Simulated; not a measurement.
# Sr3Ti2O7 — ⁸⁷Sr nuclear quadrupole resonance

Cell: a COD entry, its atoms then relaxed with PBE in this cell.

```cif
data_Sr3Ti2O7
_symmetry_space_group_name_H-M 'I4/mmm'
_symmetry_Int_Tables_number 139
_cell_length_a 3.8990
_cell_length_b 3.8990
_cell_length_c 20.4000
_cell_angle_alpha 90.000
_cell_angle_beta 90.000
_cell_angle_gamma 90.000
loop_
_atom_site_label
_atom_site_type_symbol
_atom_site_symmetry_multiplicity
_atom_site_Wyckoff_symbol
_atom_site_fract_x
_atom_site_fract_y
_atom_site_fract_z
Sr1 Sr 2 b 0.0000 0.0000 0.5000
Sr2 Sr 4 e 0.0000 0.0000 0.3153
Ti Ti 4 e 0.0000 0.0000 0.0979
O6 O 2 a 0.0000 0.0000 0.0000
O7 O 4 e 0.0000 0.0000 0.1942
O9 O 8 g 0.0000 0.5000 0.0963
```

One atom of each set is listed; the run and its k-mesh use a cell of 12 atoms with edges of 10.57, 10.57, 10.57 Å.

Method: Kohn–Sham DFT, PBE, plane waves and PAW, scalar-relativistic, 420 eV cutoff, Γ-centred 7×7×7 k-points, Fermi–Dirac smearing 0.02 eV.

⁸⁷Sr: I = 9/2, Q = 305.0 mb (year-2017 value). Static lattice, zero field.

Problem. At which frequencies do the ⁸⁷Sr NQR lines lie?

Solution. For I = 9/2 and η = 0 the lines are |C_Q|/24 times 1, 2, 3 and 4; η shifts the lowest up most.

```json
{"site": "Sr1", "atoms": "1", "V_zz (10²¹ V/m²)": "1.35", "C_Q (MHz)": "9.99", "η": "0.00", "line frequencies (MHz)": "0.416, 0.833, 1.25, 1.67"}
{"site": "Sr2", "atoms": "2", "V_zz (10²¹ V/m²)": "-4.60", "C_Q (MHz)": "-33.9", "η": "0.00", "line frequencies (MHz)": "1.41, 2.83, 4.24, 5.65"}
```

An axis of threefold or higher order runs through Sr1 and Sr2, so V_zz lies along it and η is zero.

Without spin–orbit coupling (the program notes it for Sr) the gradients can shift by some per cent, and by up to a factor of two, as the program warns.

Run time: the run behind this (12 atoms in its input) needed 1.7 min on one thread of Intel Xeon Platinum 8259CL (Skylake/Cascade Lake). Command: `dft run input.yaml --threads 1 --pin off --max-ram 2560MiB --backend cpu --events-out ev --progress --plain --runs-dir out`. The host was shared with other jobs. The program was a development build.
